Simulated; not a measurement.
SCF settings study, TiO2

System: TiO2, a measured crystal structure (space group P4_2/mnm); the cell holds 6 atoms. Source: COD entry 9007432; the sample's temperature and pressure aren't taken into account, and it need not be the stable phase.

```
Ti O
1.0
     4.59400    0.00000    0.00000
     0.00000    4.59400    0.00000
     0.00000    0.00000    2.95900
Ti O
2 4
Direct
  0.00000 0.00000 0.00000
  0.50000 0.50000 0.50000
  0.30600 0.30600 0.00000
  0.19400 0.80600 0.50000
  0.69400 0.69400 0.00000
  0.80600 0.19400 0.50000
```

Site labels below count the atoms in this order, from 1.

All numbers below come from a development build ahead of 0.2.0, DFT, PBE, PAW, plane waves, scalar-relativistic.

```json
{
 "Plane-wave cutoff": "420 eV",
 "k-point mesh": "4×4×6 (Γ-centred)",
 "Occupations": "Fermi–Dirac smearing, 0.05 eV",
 "Valence electrons": "48",
 "Spin": "collinear, starting moments Ti1 1.00, Ti2 1.00 μB"
}
```

The starting density is a sum of atomic densities. β is the mixing step of the charge; the magnetisation has a step of its own, which the program sets unless it is named.

Gaps of semilocal functionals run low against measured ones. Only one magnetic start was run, with no search, so the state need not be the lowest.

Command:
```sh
dft run input.yaml --threads 2 --pin off --max-ram 5120MiB --backend cpu --events-out ev --progress --plain --runs-dir out
```

Machine: 2 threads of Intel(R) Xeon(R) Platinum 8259CL CPU @ 2.50GHz (Skylake/Cascade Lake), with other jobs on the host.

Each row changes the named settings. The search for lower states is off throughout, and rows that name a mixer don't switch to direct minimisation unless they say so. “A, then B” is a new run with the settings A changed by B. Counts include iterations that the program adds to test a close or to solve more bands, and some failed runs stop two short of their limit.

| settings | iteration limit | outcome | wall time (s) | result against the default run |
| --- | --- | --- | --- | --- |
| default SCF settings | default | converged in 14 iterations | 8.3 | reference |
| Broyden, β 0.7, preconditioner Kerker | 50 | converged in 13 iterations | 5.3 | the same free energy |
| tetrahedron occupations | 50 | converged in 14 iterations | 6.5 | free energy unchanged, zero-width estimate unchanged |
| Broyden, β 1.0, history 3, no preconditioner | 50 | converged in 13 iterations | 7.2 | the same free energy |
| linear mixing, β 0.7, no preconditioner | 50 | not converged after 50 iterations | 81 | cycles |
| linear mixing, β 0.7, no preconditioner, then Kerker preconditioner added | 50 | not converged after 50 iterations | 15 | slow |
| linear mixing, β 0.7, no preconditioner, then mixing history raised to 8 | 50 | converged in 12 iterations | 6.3 | the same free energy |
| linear mixing, β 0.7, no preconditioner, then β lowered to 0.175 | 50 | not converged after 50 iterations | 12 | slow |
| Fermi–Dirac smearing, width 0.5 eV | 50 | converged in 15 iterations | 5.8 | free energy shifted by -31.6 meV/atom, zero-width estimate shifted by +36.6 meV/atom, so these numbers say nothing of the material, forces change by up to 0.118 eV/Å, pressure 7.4 GPa against 5.4 |
| cold smearing, width 0.3 eV | 50 | converged in 15 iterations | 5 | free energy unchanged, zero-width estimate unchanged, the program narrowed the width to 0.27 eV on its way |
| iteration limit 10 | 10 | not converged after 10 iterations | 4.1 | cut off early |
| iteration limit 10, then iteration limit raised to 200 | 200 | converged in 14 iterations | 5.5 | the same free energy |
| Anderson, β 1.5, history 8 | 50 | input refused | 0.02 | invalid value for `scf.mixing.beta`: must be finite and in (0, 1]; got 1.5 |
| Anderson, β 1.5, history 8, then β lowered to 0.375 | 50 | converged in 15 iterations | 6.1 | the same free energy |
| cutoff 300 eV | 50 | converged in 15 iterations | 3.9 | free energy shifted by +365 meV/atom, so these numbers say nothing of the material, forces change by up to 0.074 eV/Å, pressure 3.6 GPa against 5.4 |
| linear mixing, β 0.4, Kerker | 50 | converged in 41 iterations | 9 | the same free energy |

With the default settings (MSR1 mixing, preconditioner Resta) the run converges, non-magnetic, a gap of 1.93 eV on the k-mesh. At the default threshold and band count the same state takes 12 iterations at best (“linear mixing, β 0.7, no preconditioner, then mixing history raised to 8”) and 41 at worst (“linear mixing, β 0.4, Kerker”). 5 of 16 runs gave no result.
